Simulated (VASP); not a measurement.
# CdTe (P6_3mc) in VASP: a series of runs, part 2 of 2

VASP 6.6.1.

## Step 3: Single point, PBEsol

This run uses another cell than the first one, of 31.23 Å³/atom, 0.877 times its volume.

Input file INCAR:

```
PREC = Accurate ; ENCUT = 520
EDIFF = 1E-6 ; ISMEAR = 0
SIGMA = 0.05 ; LREAL = False
LASPH = True ; NELM = 100
ALGO = Normal ; ISIF = 2
LWAVE = False ; LCHARG = False
GGA = PS ; NBANDS = 26
```

Input file KPOINTS:

```
regular mesh
0
Gamma
  9 9 4
```

Input file POSCAR:

```
CdTe
1.0
    4.4701000000      0.0000000000      0.0000000000
   -2.2350500000      3.8712201575      0.0000000000
    0.0000000000      0.0000000000      7.2185000000
Cd Te
2 2
Direct
    0.3333333333      0.6666666667      0.0002829620
    0.6666666667      0.3333333333      0.5002829620
    0.3333333333      0.6666666667      0.3747170380
    0.6666666667      0.3333333333      0.8747170380
```

Potentials or basis: VASP PAW PBE potentials, release 64 (Cd, Te).

On the command line:

```bash
$ cat potpaw_PBE.64/Cd/POTCAR potpaw_PBE.64/Te/POTCAR > POTCAR
$ mpirun -np 1 vasp_std > vasp.out
```

OUTCAR:

```text
PREC = Accurate
   ENCUT = 520
   EDIFF = 1E-6
   ISMEAR = 0
   LREAL = False
   LASPH = True
   NELM = 100
   ISIF = 2
   GGA = PS

 ion  position               nearest neighbor table
   1  0.333  0.667  0.000-   3 2.70   4 2.74   4 2.74   4 2.74
   2  0.667  0.333  0.500-   4 2.70   3 2.74   3 2.74   3 2.74
   3  0.333  0.667  0.375-   1 2.70   2 2.74   2 2.74   2 2.74
   4  0.667  0.333  0.875-   2 2.70   1 2.74   1 2.74   1 2.74

  LATTYP: Found a hexagonal cell.
 ALAT       =     4.4701000000
 C/A-ratio  =     1.6148408313

  Lattice vectors:

 A1 = (   4.4701000000,   0.0000000000,   0.0000000000)
 A2 = (  -2.2350500000,   3.8712201575,   0.0000000000)
 A3 = (   0.0000000000,   0.0000000000,   7.2185000000)

Analysis of symmetry for initial positions (statically):
=====================================================================
 Subroutine PRICEL returns:
 Original cell was already a primitive cell.

 Routine SETGRP: Setting up the symmetry group for a
 hexagonal supercell.

 Subroutine GETGRP returns: Found 12 space group operations
 (whereof  6 operations were pure point group operations)
 out of a pool of 24 trial point group operations.

The static configuration has the point symmetry C_3v.
 The point group associated with its full space group is C_6v.

Analysis of symmetry for dynamics (positions and initial velocities):
=====================================================================
 Subroutine PRICEL returns:
 Original cell was already a primitive cell.

 Routine SETGRP: Setting up the symmetry group for a
 hexagonal supercell.

 Subroutine GETGRP returns: Found 12 space group operations
 (whereof  6 operations were pure point group operations)
 out of a pool of 24 trial point group operations.

The dynamic configuration has the point symmetry C_3v.
 The point group associated with its full space group is C_6v.

 Subroutine INISYM returns: Found 12 space group operations
[... 121 lines left out ...]
     AMIX_MAG =   1.60;   BMIX_MAG =  1.00
  volume/ion in A,a.u.               =      31.23       210.74
  Fermi-wavevector in a.u.,A,eV,Ry     =   1.081363  2.043480 15.909927  1.169347
  Thomas-Fermi vector in A             =   2.217378
   LORBIT       =      0    0 simple, 1 ext, 2 COOP (PROOUT), +10 PAW based schemes
   GGA     = PS    functional components
   LHFCALC =     F    Hartree Fock is set to
   AEXX    =    0.0000 exact exchange contribution
   IVDW    =     0    specifies the selected vdW correction
   LEPSILON=     F    determine dielectric tensor
   LRPA    =     F    only Hartree local field effects (RPA)
 non-spin polarized calculation
 Gauss-broadening in eV      SIGMA  =   0.05
  energy-cutoff  :      520.00
  volume of cell :      124.91
 maximum number of plane-waves:      3396
 NGX is ok and might be reduce to    36
   NGX = 17   NGY = 17   NGZ = 27

 number of electron      35.9999992 magnetization

 Free energy of the ion-electron system (eV)
  ---------------------------------------------------
  ext. energy  EPLUGINS =         0.00000000
  ---------------------------------------------------
  free energy    TOTEN  =       -10.78937402 eV

  energy without entropy =      -10.78937402  energy(sigma->0) =      -10.78937402

 E-fermi :   3.2658     XC(G=0):  -9.1606

 val. band max:        3.0385495301   @ k =   0.0000   0.0000   0.0000
 cond. band min:       4.0411617472   @ k =   0.0000   0.0000   0.0000
 fundamental gap:      1.0026122171
 Fermi energy:         3.2657656667

 k-point     1 :       0.0000    0.0000    0.0000
  band No.  band energies     occupation
      1      -8.7173      2.00000
      2      -8.2057      2.00000
      3      -5.5713      2.00000
      4      -5.5459      2.00000
      5      -5.5459      2.00000
      6      -5.4809      2.00000
[... 685 lines left out ...]
     25      10.6238      0.00000
     26      10.6238      0.00000

 [... further k-points ...]

------------------------ aborting loop because EDIFF is reached ----------------------------------------

  FORCE on cell =-STRESS in cart. coord.  units (eV):
  Direction    XX          YY          ZZ          XY          YZ          ZX
  --------------------------------------------------------------------------------------
  -------------------------------------------------------------------------------------
  Total        3.3190345      3.3190345      4.7352062      0.0000000      0.0000000      0.0000000
  in kB       42.5706493     42.5706493     60.7347720      0.0000000      0.0000000      0.0000000
  external PRESSURE =      48.6253568 kB  Pullay stress =       0.0000000 kB

 VOLUME and BASIS-vectors are now :
 -----------------------------------------------------------------------------
  energy-cutoff  :      520.00
  volume of cell :      124.91
      direct lattice vectors                 reciprocal lattice vectors
     4.470100000  0.000000000  0.000000000     0.223708642  0.129158245  0.000000000
    -2.235050000  3.871220157  0.000000000     0.000000000  0.258316489  0.000000000
     0.000000000  0.000000000  7.218500000     0.000000000  0.000000000  0.138532936

 POSITION                                       TOTAL-FORCE (eV/Angst)
 -----------------------------------------------------------------------------------
     -0.00000      2.58081      0.00204        -0.000000     -0.000000     -0.155700
      2.23505      1.29041      3.61129        -0.000000      0.000000     -0.155700
     -0.00000      2.58081      2.70489        -0.000000      0.000000      0.155700
      2.23505      1.29041      6.31414         0.000000      0.000000      0.155700
 -----------------------------------------------------------------------------------
    total drift:                               -0.000000      0.000000     -0.000458

  FREE ENERGIE OF THE ION-ELECTRON SYSTEM (eV)
  ---------------------------------------------------
  free  energy   TOTEN  =       -10.7893740166 eV

  energy  without entropy=      -10.7893740166  energy(sigma->0) =      -10.78937402
```

OSZICAR:

```text
N       E                     dE             d eps       ncg     rms          rms(c)
DAV:   1     0.224892449694E+03    0.22489E+03   -0.16401E+04  1880   0.122E+03
DAV:   2    -0.839123587130E+00   -0.22573E+03   -0.21920E+03  2018   0.295E+02
DAV:   3    -0.111826037652E+02   -0.10343E+02   -0.10299E+02  2258   0.643E+01
DAV:   4    -0.113090997574E+02   -0.12650E+00   -0.12643E+00  2370   0.601E+00
DAV:   5    -0.113102810993E+02   -0.11813E-02   -0.11813E-02  2166   0.614E-01    0.929E+00
DAV:   6    -0.108266401552E+02    0.48364E+00   -0.10481E+00  1992   0.111E+01    0.735E+00
DAV:   7    -0.107922646479E+02    0.34376E-01   -0.37912E-01  1994   0.328E+00    0.243E+00
DAV:   8    -0.107894669753E+02    0.27977E-02   -0.40128E-02  1958   0.207E+00    0.878E-01
DAV:   9    -0.107894238953E+02    0.43080E-04   -0.37627E-03  2056   0.584E-01    0.253E-01
DAV:  10    -0.107893444918E+02    0.79404E-04   -0.62316E-04  1988   0.234E-01    0.695E-02
DAV:  11    -0.107893705639E+02   -0.26072E-04   -0.20646E-04  2084   0.114E-01    0.277E-02
DAV:  12    -0.107893694971E+02    0.10668E-05   -0.18472E-05  2140   0.447E-02    0.164E-02
DAV:  13    -0.107893741635E+02   -0.46665E-05   -0.11359E-05  1940   0.162E-02    0.187E-02
DAV:  14    -0.107893740166E+02    0.14690E-06   -0.16529E-06  1734   0.994E-03
   1 F= -.10789374E+02 E0= -.10789374E+02  d E =-.187302E-12
```

stdout:

```text
POSCAR found type information on POSCAR CdTe
 POSCAR found :  2 types and       4 ions
 scaLAPACK will be used
 -----------------------------------------------------------------------------
|                                                                             |
|                                                                             |
|     You enforced a specific xc type in the INCAR file but a different       |
|     I HOPE YOU KNOW WHAT YOU ARE DOING!                                     |
|                                                                             |
 -----------------------------------------------------------------------------

 LDA part: xc-table for (Slater+PW92), standard interpolation
 POSCAR, INCAR and KPOINTS ok, starting setup
 FFT: planning ... GRIDC
 FFT: planning ... GRID_SOFT
 FFT: planning ... GRID
 WAVECAR not read
 entering main loop
```

Run time: 2.5 min. Hardware: 1 thread of Intel Xeon Platinum 8375C at 2.90GHz (Ice Lake), shared host; peak memory 0.31 GiB.

What came out:

- Free energy: -10.7894 eV
- Pressure: 4.9 GPa
- Largest force: 0.156 eV/Å
- Band gap on the k mesh: 1.00 eV, direct

Forces on the atoms (eV/Å):
```
Cd   0.000  0.000 -0.156
Cd   0.000  0.000 -0.156
Te   0.000  0.000  0.156
Te   0.000  0.000  0.156
```

Caveat: the PAW data sets were made with another functional, which shifts forces and pressure a little; spin-orbit coupling is left out, which moves the levels of the heavy elements. Expect the measured gap to be larger: semilocal functionals such as PBEsol lack the derivative discontinuity.
